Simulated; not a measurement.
# MgF2: what symmetry allows forces and stress to be

```yaml
crystal:
  lattice:
    - [3.24485, 0.00000, 0.00000]
    - [0.00000, 1.41536, 3.49563]
    - [0.00000, -1.41536, 3.49563]
  atoms:
    - { symbol: Mg, position: [0.50000, 0.01288, 0.01288] }
    - { symbol: F, position: [0.00000, 0.56224, 0.56224] }
    - { symbol: F, position: [0.56934, 0.29988, 0.29988] }
```

Method: DFT PBE, scalar-relativistic, plane waves, PAW.

Plane waves to 420 eV, a k mesh through Γ of 8×8×8 on the computed 3-atom cell and Gaussian smearing (0.02 eV); no spin polarisation.

This distorted cell has space group Cm, with 2 operations.

Q: Without a calculation: in which directions can each atom feel a force?

A: A force must be left unchanged by every operation that keeps its atom in place, so it lies in the space that those operations leave fixed. Atoms that the group maps onto each other feel forces of one size.
```tsv
atom	site symmetry	operations at the site	equivalent to atom	allowed force (Cartesian)
Mg1	m	2	1	in the plane normal to (0.00, 1.00, 0.00)
F2	m	2	2	in the plane normal to (0.00, 1.00, 0.00)
F3	m	2	3	in the plane normal to (0.00, 1.00, 0.00)
```

That leaves 6 independent force components of 9, tied by 2 conditions that the forces sum to zero, so 4 remain. A relaxation in this cell that keeps the symmetry moves the atoms in these directions alone.

Q: And the stress tensor?

A: It must be invariant under the point group, which leaves 4 independent components: yz, xy vanish.

Q: Do the computed values obey this?

A: Yes. Forces (eV/Å):
```
Mg1  0.106  0.000 -0.027
F2   0.945  0.000  0.142
F3  -1.051  0.000 -0.115
```

Stress (GPa, compression positive, xx yy zz yz xz xy): -0.77 0.54 1.56 0.00 3.21 0.00. The program imposes the same operations on density, forces and stress, so this confirms the analysis and is no independent test of the calculation.

This form isn't the usual stable structure of the compound.

Run time: the PBE single point behind this (3 atoms in its input) took 5.6 s of wall time on one thread (processor not recorded). Command: `dft run input.yaml --threads 1 --pin off --max-ram 1331MiB --backend cpu --events-out ev --progress --plain --runs-dir out`. The program was a development build.
